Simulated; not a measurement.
## Donors, acceptors and traps in SnS₂ (P6_3mc)

Plane-wave DFT, PBE+D3(BJ), scalar-relativistic PAW potentials, cutoff 420 eV, no spin-orbit coupling; collinear spin where a cell may carry moments. Host SnS₂ (P6_3mc), Kohn–Sham gap 1.07 eV. Supercells of the given numbers of host atoms, atoms relaxed at the host's cell, one site and start each; cells this small leave errors of tenths of an eV. Charged cells carry image-charge and alignment terms; levels count from the valence band top.

| defect | host atoms | levels between neighbouring charges (eV) |
| --- | --- | --- |
| S vacancy (site b) | 24 | (+2/+1) 0.41, (+1/0) 0.61, (0/-1) over the conduction bottom |
| Sn vacancy (site b) | 24 | (0/-1) under the valence top, (-1/-2) at the conduction bottom, (-2/-3) over the conduction bottom |
| Cl on a S site (b) | 42 | (+1/0) 0.95, (0/-1) over the conduction bottom |
| Mn on a Sn site (b) | 42 | (+1/0) 0.10, (0/-1) 1.02 |

Q: Which charge does each defect take with the Fermi level 0.1 eV inside either band edge, and what does it do to the carriers?

A: A charge q is lowest where E(q) + qE_F is least, so a level marks the Fermi energy at which two charges cost the same; where a level to a lower charge lies under the one before it, the charge between is skipped.
- S vacancy (site b): +2 near the valence top, 0 near the conduction bottom; deep donor (partly filled band).
- Sn vacancy (site b): -1 near the valence top, -1 near the conduction bottom; acceptor with its level within 0.2 eV of the valence band or below it (partly filled band).
- Cl on a S site (b): +1 near the valence top, 0 near the conduction bottom; donor with its level within 0.2 eV of the conduction band or above it (partly filled band).
- Mn on a Sn site (b): 0 near the valence top, 0 near the conduction bottom; neutral across this gap.

Where marked, a charge state leaves a partly filled band, of the host or of a defect level that is degenerate or spread by the small cell, so the level is doubtful. Only the charges computed compete, so others of either sign may be missing and a defect may be amphoteric. A level outside the gap means that the carrier costs less in a host band than on the defect. Shallow levels can't be resolved in cells this small, and a functional that widens the gap moves the band edges away from deep levels, so a level near an edge here may be deep in the real crystal.

Cost: about 170 core-minutes for the runs cited, on Arm Neoverse V2, Intel Xeon 6975P-C (Granite Rapids) (shared hosts).